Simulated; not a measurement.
Runs of the program on Al. Symmetry: Fm-3m, No. 225, cubic system. The conventional cell has a = 4.050 Å, b = 4.050 Å, c = 4.050 Å, α = 90.00°, β = 90.00°, γ = 90.00°. Around Al (site symmetry m-3m) lie 12 Al at 2.86 Å.

| task | level | cell | cutoff (eV) | pressure (GPa) |
| --- | --- | --- | --- | --- |
| band structure | PBE | as given | 130 | -0.4 |
| relaxation of cell and atoms | PBEsol | relaxed to 20 GPa | - | 20.0 |
| relaxation of cell and atoms | PBEsol | relaxed to 10 GPa | - | 10.0 |
| band structure | r2SCAN | as given | 130 | (a) |
| relaxation of cell and atoms | PBEsol | relaxed to 30 GPa | - | 30.0 |

Alike in all rows: potentials or basis all-electron LAPW, scalar-relativistic; no spin polarisation; k mesh 11 × 11 × 11; smearing fermi-dirac 0.05 eV; basis error allowed 0.001 eV/atom.

Q: Fill in the values left out.

A: (a) -3.2.

Cost: 5 timed runs behind this took 2.8 to 4.9 s of wall time each (median 4 s), on one thread of AMD EPYC 7R43 (Zen 3) or Intel Xeon Platinum 8488C (Sapphire Rapids). The hosts were shared with other jobs. The program was a development build.
